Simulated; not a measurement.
Ti2Sn, 6 atoms in the cell. The typed cell holds 6 atoms: a = 4.653 Å, b = 4.653 Å, c = 5.700 Å, α = 90.00°, β = 90.00°, γ = 120.00°.  The cell isn't the ideal one: atoms moved at random, drawn with an rms of 0.05 Å.

- Program: an electronic-structure code
- Task: single point
- Functional: PBEsol
- Potentials or basis: all-electron LAPW, scalar-relativistic
- Cutoff: 273 eV (chosen from the basis error)
- Basis error allowed: 0.001 eV/atom
- k mesh: 7 × 7 × 5
- Occupations: fermi-dirac, width 0.05 eV
- Spin: no spin polarisation

Potentials or basis: all-electron LAPW, scalar-relativistic.

Command:

```console
$ dft run input.yaml --threads 4 --pin off --max-ram 12288MiB --backend cpu --events-out ev --progress --plain --runs-dir out
```

Hardware: 4 threads of Arm Neoverse V2, on a shared host.

Problem. Estimate the wall time of this run.

Solution. Wall time 2.5 min on 4 threads of Arm Neoverse V2, with other jobs on the host, peak memory 1.5 GiB. Counts: scf iterations 17, plane waves 1095, k points 123, bands 56.
